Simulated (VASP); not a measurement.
# LiBi (P4/mmm) in VASP: equation of state

How stiff is LiBi in PBE, and what volume does it want? The cell is scaled to several volumes.

All numbers are computed with VASP 6.6.1; they aren't measurements. Logs are shortened: lines on timing, memory, paths and dates and some standing lists are left out, and cuts for length are marked.

### Step 1. The crystal as given

Symmetry: P4/mmm, No. 123, tetragonal system. The conventional cell has a = 3.321 Å, b = 3.321 Å, c = 4.320 Å, α = 90.00°, β = 90.00°, γ = 90.00°. Bi (site symmetry 4/mmm) is surrounded by 8 Li at 3.19 Å and 4 Bi at 3.32 Å. Li (site symmetry 4/mmm) is surrounded by 8 Bi at 3.19 Å and 4 Li at 3.32 Å.

The cell comes from a database or a generator and needn't be the stable form of this composition.

### Step 2. Equation of state, PBE, 22.39 Å³/atom (volume scaled by 0.94)

Input file INCAR:

```
  PREC = Accurate
  ENCUT = 520
  EDIFF = 1E-7
  ISMEAR = -1
  SIGMA = 0.05
  LREAL = False
  LASPH = True
  NELM = 60
  ALGO = Normal
  ISIF = 2
  LWAVE = False
  LCHARG = False
  GGA = PE
  NBANDS = 16
```

Input file KPOINTS:

```
Automatic mesh
0
Gamma
  8 8 6
```

Input file POSCAR:

```
LiBi
1.0
    3.2528038661      0.0000000000      0.0000000000
    0.0000000000      3.2528038661      0.0000000000
    0.0000000000      0.0000000000      4.2316044741
Bi Li
1 1
Direct
    0.0000000000      0.0000000000      0.0000000000
    0.5000000000      0.5000000000      0.5000000000
```

Potentials or basis: VASP PAW PBE potentials, release 64 (Bi_d, Li_sv).

Command:

```
cat potpaw_PBE.64/Bi_d/POTCAR potpaw_PBE.64/Li_sv/POTCAR > POTCAR
mpirun -np 1 vasp_std > vasp.out
```

OUTCAR:

```text
PREC = Accurate
   ENCUT = 520
   EDIFF = 1E-7
   ISMEAR = -1
   LREAL = False
   LASPH = True
   NELM = 60
   ISIF = 2
   GGA = PE

 ion  position               nearest neighbor table
   1  0.000  0.000  0.000-   2 3.13   2 3.13   2 3.13   2 3.13   2 3.13   2 3.13   2 3.13   2 3.13

   2  0.500  0.500  0.500-   1 3.13   1 3.13   1 3.13   1 3.13   1 3.13   1 3.13   1 3.13   1 3.13

  LATTYP: Found a simple tetragonal cell.
 ALAT       =     3.2528038661
 C/A-ratio  =     1.3009098145

  Lattice vectors:

 A1 = (   3.2528038661,   0.0000000000,   0.0000000000)
 A2 = (   0.0000000000,   3.2528038661,   0.0000000000)
 A3 = (   0.0000000000,   0.0000000000,   4.2316044741)

Analysis of symmetry for initial positions (statically):
=====================================================================
 Subroutine PRICEL returns:
 Original cell was already a primitive cell.

 Routine SETGRP: Setting up the symmetry group for a
 simple tetragonal supercell.

 Subroutine GETGRP returns: Found 16 space group operations
 (whereof 16 operations were pure point group operations)
 out of a pool of 16 trial point group operations.

The static configuration has the point symmetry D_4h.

Analysis of symmetry for dynamics (positions and initial velocities):
=====================================================================
 Subroutine PRICEL returns:
 Original cell was already a primitive cell.

 Routine SETGRP: Setting up the symmetry group for a
 simple tetragonal supercell.

 Subroutine GETGRP returns: Found 16 space group operations
 (whereof 16 operations were pure point group operations)
 out of a pool of 16 trial point group operations.

The dynamic configuration has the point symmetry D_4h.

 Subroutine INISYM returns: Found 16 space group operations
 (whereof 16 operations are pure point group operations),
 and found     1 'primitive' translations

----------------------------------------------------------------------------------------

                                     Primitive cell

  volume of cell :      44.7735

  direct lattice vectors                    reciprocal lattice vectors
     3.252803866  0.000000000  0.000000000     0.307427082  0.000000000  0.000000000
     0.000000000  3.252803866  0.000000000     0.000000000  0.307427082  0.000000000
     0.000000000  0.000000000  4.231604474     0.000000000  0.000000000  0.236316982

  length of vectors
     3.252803866  3.252803866  4.231604474     0.307427082  0.307427082  0.236316982

  position of ions in fractional coordinates (direct lattice)
     0.000000000  0.000000000  0.000000000
     0.500000000  0.500000000  0.500000000

  ion indices of the primitive-cell ions
   primitive index   ion index
                 1           1
                 2           2

----------------------------------------------------------------------------------------

 KPOINTS: Automatic mesh

Automatic generation of k-mesh.
 Grid dimensions read from file:
 generate k-points for:    8    8    6

 Generating k-lattice:

  Cartesian coordinates                     Fractional coordinates (reciprocal lattice)
     0.038428385  0.000000000  0.000000000     0.125000000  0.000000000  0.000000000
     0.000000000  0.038428385  0.000000000     0.000000000  0.125000000  0.000000000
     0.000000000  0.000000000  0.039386164     0.000000000  0.000000000  0.166666667

  Length of vectors
     0.038428385  0.038428385  0.039386164

  Shift w.r.t. Gamma in fractional coordinates (k-lattice)
     0.000000000  0.000000000  0.000000000

 Subroutine IBZKPT returns following result:
 ===========================================

 Found     60 irreducible k-points:

 Following reciprocal coordinates:
            Coordinates               Weight
  0.000000  0.000000  0.000000      1.000000
  0.125000  0.000000  0.000000      4.000000
  0.250000  0.000000  0.000000      4.000000
  0.375000  0.000000  0.000000      4.000000
  0.500000  0.000000  0.000000      2.000000
  0.125000  0.125000  0.000000      4.000000
[... 42 lines left out ...]
  0.375000  0.000000  0.500000      4.000000
  0.500000  0.000000  0.500000      2.000000
 [... further k-points ...]
   k-points           NKPTS =     60   k-points in BZ     NKDIM =     60   number of bands    NBANDS=     16
   number of dos      NEDOS =    301   number of ions     NIONS =      2
   total plane-waves  NPLWV =  18432
   dimension x,y,z NGX =    24 NGY =   24 NGZ =   32
   dimension x,y,z NGXF=    48 NGYF=   48 NGZF=   64
   ions per type =               1   1
   NGX,Y,Z   is equivalent  to a cutoff of  12.27, 12.27, 12.57 a.u.
   NGXF,Y,Z  is equivalent  to a cutoff of  24.53, 24.53, 25.14 a.u.
 SYSTEM =  unknown system
   PREC   = accura    normal or accurate (medium, high low for compatibility)
   ISTART =      0    job   : 0-new  1-cont  2-samecut
   ICHARG =      2    charge: 1-file 2-atom 10-const
   ISPIN  =      1    spin polarized calculation?
[... 115 lines left out ...]
      6     -16.2947      2.00000
[... 8 lines left out ...]
     15      15.9220      0.00000
     16      16.1513      0.00000

 k-point     6 :       0.1250    0.1250    0.0000
  band No.  band energies     occupation
      1     -40.6895      2.00000
      2     -16.6206      2.00000
      3     -16.4436      2.00000
      4     -16.3894      2.00000
      5     -16.3649      2.00000
      6     -16.3634      2.00000
[... 8 lines left out ...]
     15      16.2060      0.00000
     16      17.2252      0.00000

 k-point     7 :       0.2500    0.1250    0.0000
  band No.  band energies     occupation
      1     -40.6884      2.00000
      2     -16.5586      2.00000
      3     -16.4218      2.00000
      4     -16.3997      2.00000
      5     -16.3989      2.00000
      6     -16.3609      2.00000
[... 8 lines left out ...]
     15      16.3801      0.00000
     16      17.5353      0.00000

 k-point     8 :       0.3750    0.1250    0.0000
  band No.  band energies     occupation
      1     -40.6873      2.00000
      2     -16.5235      2.00000
      3     -16.4531      2.00000
      4     -16.4350      2.00000
      5     -16.3576      2.00000
      6     -16.3278      2.00000
[... 8 lines left out ...]
     15      17.1511      0.00000
     16      18.4687      0.00000

 k-point     9 :       0.5000    0.1250    0.0000
  band No.  band energies     occupation
      1     -40.6869      2.00000
      2     -16.5145      2.00000
      3     -16.4661      2.00000
      4     -16.4495      2.00000
      5     -16.3563      2.00000
      6     -16.2928      2.00000
[... 8 lines left out ...]
     15      17.9999      0.00000
     16      18.2165      0.00000
[... 476 lines left out ...]
 k-point    35 :       0.5000    0.0000    0.3333
  band No.  band energies     occupation
      1     -40.6873      2.00000
      2     -16.5544      2.00000
      3     -16.4563      2.00000
      4     -16.4492      2.00000
      5     -16.3450      2.00000
      6     -16.2821      2.00000
[... 8 lines left out ...]
     15      16.8742      0.00000
     16      17.1169      0.00000

 k-point    36 :       0.1250    0.1250    0.3333
  band No.  band energies     occupation
      1     -40.6894      2.00000
      2     -16.6200      2.00000
      3     -16.4291      2.00000
      4     -16.3892      2.00000
      5     -16.3683      2.00000
      6     -16.3672      2.00000
[... 8 lines left out ...]
     15      16.7056      0.00000
     16      17.6085      0.00000

 k-point    37 :       0.2500    0.1250    0.3333
  band No.  band energies     occupation
      1     -40.6883      2.00000
      2     -16.5573      2.00000
      3     -16.4214      2.00000
      4     -16.4040      2.00000
      5     -16.3848      2.00000
      6     -16.3644      2.00000
[... 8 lines left out ...]
     15      17.1333      0.00000
     16      19.2205      0.00000

 k-point    38 :       0.3750    0.1250    0.3333
  band No.  band energies     occupation
      1     -40.6873      2.00000
      2     -16.5203      2.00000
      3     -16.4528      2.00000
      4     -16.4398      2.00000
      5     -16.3611      2.00000
      6     -16.3151      2.00000
[... 8 lines left out ...]
     15      17.2290      0.00000
     16      18.0812      0.00000

 k-point    39 :       0.5000    0.1250    0.3333
  band No.  band energies     occupation
      1     -40.6868      2.00000
      2     -16.5105      2.00000
      3     -16.4658      2.00000
      4     -16.4546      2.00000
      5     -16.3597      2.00000
      6     -16.2806      2.00000
[... 8 lines left out ...]
     15      16.6866      0.00000
     16      17.5437      0.00000

 k-point    40 :       0.2500    0.2500    0.3333
  band No.  band energies     occupation
      1     -40.6873      2.00000
      2     -16.4668      2.00000
      3     -16.4566      2.00000
      4     -16.4014      2.00000
      5     -16.3991      2.00000
      6     -16.3673      2.00000
[... 8 lines left out ...]
     15      17.5705      0.00000
     16      19.8765      0.00000

 [... further k-points ...]

------------------------ aborting loop because EDIFF is reached ----------------------------------------

  FORCE on cell =-STRESS in cart. coord.  units (eV):
  Direction    XX          YY          ZZ          XY          YZ          ZX
  --------------------------------------------------------------------------------------
  -------------------------------------------------------------------------------------
  Total        1.2112467      1.2112467      0.3518107      0.0000000      0.0000000      0.0000000
  in kB       43.3433402     43.3433402     12.5892193      0.0000000      0.0000000      0.0000000
  external PRESSURE =      33.0919665 kB  Pullay stress =       0.0000000 kB

 VOLUME and BASIS-vectors are now :
 -----------------------------------------------------------------------------
  energy-cutoff  :      520.00
  volume of cell :       44.77
      direct lattice vectors                 reciprocal lattice vectors
     3.252803866  0.000000000  0.000000000     0.307427082  0.000000000  0.000000000
     0.000000000  3.252803866  0.000000000     0.000000000  0.307427082  0.000000000
     0.000000000  0.000000000  4.231604474     0.000000000  0.000000000  0.236316982

 POSITION                                       TOTAL-FORCE (eV/Angst)
 -----------------------------------------------------------------------------------
      0.00000      0.00000      0.00000         0.000000      0.000000      0.000000
      1.62640      1.62640      2.11580         0.000000      0.000000      0.000000
 -----------------------------------------------------------------------------------
    total drift:                                0.000000      0.000000      0.000000

  FREE ENERGIE OF THE ION-ELECTRON SYSTEM (eV)
  ---------------------------------------------------
  free  energy   TOTEN  =        -6.5517845559 eV

  energy  without entropy=       -6.5473218411  energy(sigma->0) =       -6.54955320
```

Run time: 33 s. Hardware: 1 thread of Intel Xeon Platinum 8488C (Sapphire Rapids), shared host; peak memory 0.17 GiB.

What came out:

* Free energy: -6.5518 eV
* Band gap on the k mesh: none (metal or under the smearing width)

Caveat: the cutoff is under 1.25 times the usual one of these potentials, so pressure, stress and relaxed cells hold a basis-set (Pulay) error; spin-orbit coupling is left out, which moves the levels of the heavy elements.

### Step 3. Equation of state, PBE, 22.86 Å³/atom (volume scaled by 0.96)

Input file INCAR:

```
PREC = Accurate ; ENCUT = 520
EDIFF = 1E-7 ; ISMEAR = -1
SIGMA = 0.05 ; LREAL = F
LASPH = T ; NELM = 80
ALGO = Normal ; ISIF = 2
LWAVE = F ; LCHARG = F
GGA = PE ; NBANDS = 16
```

Input file KPOINTS:

```
regular mesh
0
Gamma
  8 8 6
```

Input file POSCAR:

```
LiBi
1.0
    3.2757116904      0.0000000000      0.0000000000
    0.0000000000      3.2757116904      0.0000000000
    0.0000000000      0.0000000000      4.2614054875
Bi Li
1 1
Direct
    0.0000000000      0.0000000000      0.0000000000
    0.5000000000      0.5000000000      0.5000000000
```

Potentials or basis: VASP PAW PBE potentials, release 64 (Bi_d, Li_sv).

Command:

```
cat potpaw_PBE.64/Bi_d/POTCAR potpaw_PBE.64/Li_sv/POTCAR > POTCAR
mpirun -np 1 vasp_std > vasp.out
```

Wall time 34 s (1 thread of Intel Xeon Platinum 8488C (Sapphire Rapids), shared host); peak memory 0.17 GiB.

The run converged. Its results:

```yaml
Free_energy: -6.5689 eV
Band_gap_on_the_k_mesh: none (metal or under the smearing width)
```

Caveat: the cutoff is under 1.25 times the usual one of these potentials, so pressure, stress and relaxed cells hold a basis-set (Pulay) error; spin-orbit coupling is left out, which moves the levels of the heavy elements.

### Step 4. Equation of state, PBE, 23.34 Å³/atom (volume scaled by 0.98)

Input file INCAR:

```
ALGO = Normal ; EDIFF = 1E-7
ENCUT = 520 ; GGA = PE
ISIF = 2 ; ISMEAR = -1
LASPH = T ; LCHARG = F
LREAL = F ; LWAVE = F
NBANDS = 16 ; NELM = 100
PREC = Accurate ; SIGMA = 0.05
```

Input file KPOINTS:

```
k-points
0
Gamma
  8 8 6
```

Input file POSCAR:

```
LiBi
1.0
    3.2983035194      0.0000000000      0.0000000000
    0.0000000000      3.2983035194      0.0000000000
    0.0000000000      0.0000000000      4.2907954196
Bi Li
1 1
Direct
    0.0000000000      0.0000000000      0.0000000000
    0.5000000000      0.5000000000      0.5000000000
```

Command:

```
cat potpaw_PBE.64/Bi_d/POTCAR potpaw_PBE.64/Li_sv/POTCAR > POTCAR
mpirun -np 1 vasp_std > vasp.out
```

Run time: 59 s. Hardware: 1 thread of Intel Xeon Platinum 8488C (Sapphire Rapids), shared host; peak memory 0.19 GiB.

The run converged. Its results:

```
Free energy            : -6.5801 eV
Band gap on the k mesh : none (metal or under the smearing width)
```

Caveat: the cutoff is under 1.25 times the usual one of these potentials, so pressure, stress and relaxed cells hold a basis-set (Pulay) error; spin-orbit coupling is left out, which moves the levels of the heavy elements.

### Step 5. Equation of state, PBE, 24.29 Å³/atom (volume scaled by 1.02)

Input file INCAR:

```
PREC = Accurate ; ENCUT = 520
EDIFF = 1E-7 ; ISMEAR = -1
SIGMA = 0.05 ; LREAL = False
LASPH = True ; NELM = 80
ALGO = Normal ; ISIF = 2
LWAVE = False ; LCHARG = False
GGA = PE ; NBANDS = 16
```

Input file KPOINTS:

```
Automatic mesh
0
Gamma
  8 8 6
```

Input file POSCAR:

```
LiBi
1.0
    3.3425813333      0.0000000000      0.0000000000
    0.0000000000      3.3425813333      0.0000000000
    0.0000000000      0.0000000000      4.3483968623
Bi Li
1 1
Direct
    0.0000000000      0.0000000000      0.0000000000
    0.5000000000      0.5000000000      0.5000000000
```

Command:

```
cat potpaw_PBE.64/Bi_d/POTCAR potpaw_PBE.64/Li_sv/POTCAR > POTCAR
mpirun -np 1 vasp_std > vasp.out
```

It took 59 s on 1 thread of Intel Xeon Platinum 8488C (Sapphire Rapids), shared host; peak memory 0.19 GiB.

It converged, with:

```
Free energy            : -6.5871 eV
Band gap on the k mesh : none (metal or under the smearing width)
```

Caveat: the cutoff is under 1.25 times the usual one of these potentials, so pressure, stress and relaxed cells hold a basis-set (Pulay) error; spin-orbit coupling is left out, which moves the levels of the heavy elements.

### Step 6. Equation of state, PBE, 24.77 Å³/atom (volume scaled by 1.04)

Input file INCAR:

```
PREC = Accurate
ENCUT = 520
EDIFF = 1E-7
ISMEAR = -1
SIGMA = 0.05
LREAL = False
LASPH = True
NELM = 100
ALGO = Normal
ISIF = 2
LWAVE = False
LCHARG = False
GGA = PE
NBANDS = 16
```

Input file KPOINTS:

```
regular mesh
0
Gamma
  8 8 6
```

Input file POSCAR:

```
LiBi
1.0
    3.3642870151      0.0000000000      0.0000000000
    0.0000000000      3.3642870151      0.0000000000
    0.0000000000      0.0000000000      4.3766339968
Bi Li
1 1
Direct
    0.0000000000      0.0000000000      0.0000000000
    0.5000000000      0.5000000000      0.5000000000
```

Potentials or basis: VASP PAW PBE potentials, release 64 (Bi_d, Li_sv).

Command:

```
cat potpaw_PBE.64/Bi_d/POTCAR potpaw_PBE.64/Li_sv/POTCAR > POTCAR
mpirun -np 1 vasp_std > vasp.out
```

Wall time 58 s (1 thread of Intel Xeon Platinum 8488C (Sapphire Rapids), shared host); peak memory 0.19 GiB.

It converged, with:

- Free energy: -6.5839 eV
- Band gap on the k mesh: none (metal or under the smearing width)

Caveat: the cutoff is under 1.25 times the usual one of these potentials, so pressure, stress and relaxed cells hold a basis-set (Pulay) error; spin-orbit coupling is left out, which moves the levels of the heavy elements.

### Step 7. Equation of state, PBE, 25.24 Å³/atom (volume scaled by 1.06)

Input file INCAR:

```
PREC = Accurate
ENCUT = 520
EDIFF = 1E-7
ISMEAR = -1
SIGMA = 0.05
LREAL = F
LASPH = T
NELM = 100
ALGO = Normal
ISIF = 2
LWAVE = F
LCHARG = F
GGA = PE
NBANDS = 16
```

KPOINTS is that of step 6.

Input file POSCAR:

```
LiBi
1.0
    3.3857161726      0.0000000000      0.0000000000
    0.0000000000      3.3857161726      0.0000000000
    0.0000000000      0.0000000000      4.4045113981
Bi Li
1 1
Direct
    0.0000000000      0.0000000000      0.0000000000
    0.5000000000      0.5000000000      0.5000000000
```

Command:

```
cat potpaw_PBE.64/Bi_d/POTCAR potpaw_PBE.64/Li_sv/POTCAR > POTCAR
mpirun -np 1 vasp_std > vasp.out
```

It took 61 s on 1 thread of Intel Xeon Platinum 8488C (Sapphire Rapids), shared host; peak memory 0.19 GiB.

Results (log left out):

```
Free energy            : -6.5769 eV
Band gap on the k mesh : none (metal or under the smearing width)
```

Caveat: the cutoff is under 1.25 times the usual one of these potentials, so pressure, stress and relaxed cells hold a basis-set (Pulay) error; spin-orbit coupling is left out, which moves the levels of the heavy elements.

### Step 8. Equation of state, PBE

No new run: the results of the series are fitted here.

Results:

```yaml
Equilibrium_volume: 24.17 Å³/atom
Bulk_modulus_at_fixed_shape_and_positions: 38 GPa
Pressure_derivative_of_the_bulk_modulus: 4.3
```

Energy against volume, from the lowest point:
```csv
volume (Å³/atom),energy (meV/atom)
22.387,17.66
22.863,9.11
23.339,3.50
23.816,0.56
24.292,0.00
24.768,1.60
25.245,5.12
```

Caveat: the cutoff is under 1.25 times the usual one of these potentials, so pressure, stress and relaxed cells hold a basis-set (Pulay) error; the cell was scaled at fixed shape and fractional positions, which overstates the stiffness of a crystal with free parameters, most of all of layers and chains; spin-orbit coupling is left out, which moves the levels of the heavy elements.
